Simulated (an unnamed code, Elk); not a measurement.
## Ta: Kohn–Sham core eigenvalues

```
Ta
1.0
    -1.65493    1.65493    1.65493
     1.65493   -1.65493    1.65493
     1.65493    1.65493   -1.65493
Ta
1
Cartesian
  0.0000 0.0000 0.0000
```

The conventional cell has a = 3.310 Å, b = 3.310 Å, c = 3.310 Å, α = 90.00°, β = 90.00°, γ = 90.00°. Ta (atom 1) has 8 Ta at 2.87 Å as nearest neighbours.

The cell is the one relaxed in the Materials Project (mp-50), not relaxed further here; entries there can be hypothetical.

Spin polarisation is left out, and whether a magnetic state lies lower isn't shown here.

Level of theory: Elk 11.2.3 with local patches, DFT, PBE, all-electron APW+lo, Dirac cores, scalar-relativistic bands.

The runs use a Γ-centred 14×14×14 k mesh, Fermi–Dirac smearing of 0.0272 eV, R·Kmax = 8 on the mean sphere radius, lmax = 10, no spin polarisation; the unnamed code's LAPW agrees with Elk's plain run of this crystal in finding no gap (where the two part, Elk's levels and gaps are left out).

Levels are Kohn–Sham eigenvalues in eV below the Fermi level. Cores are solved by the Dirac equation on point nuclei, without Breit or QED terms; the bands are scalar-relativistic. These are initial-state values: measured binding energies are usually larger (except deep s levels of the heaviest atoms), while splittings and shifts carry over better.

List the core levels of Ta.

1s 67274.8, 2s 11546.2, 2p1/2 11033.2, 2p3/2 9762.8, 3s 2640.6, 3p1/2 2412.9, 3p3/2 2139.4, 3d3/2 1755.47, 3d5/2 1695.91, 4s 533.81, 4p1/2 439.97, 4p3/2 376.99, 4d3/2 222.95, 4d5/2 211.38.

What are the spin–orbit splittings of the core shells of Ta?

2p 1270.4 eV, 3p 273.5 eV, 3d 59.6 eV, 4p 63.0 eV, 4d 11.6 eV.

Wall time: unnamed code, 13 s, on one thread (processor not recorded). Time covers all that its run computed. The unnamed code was a development build.
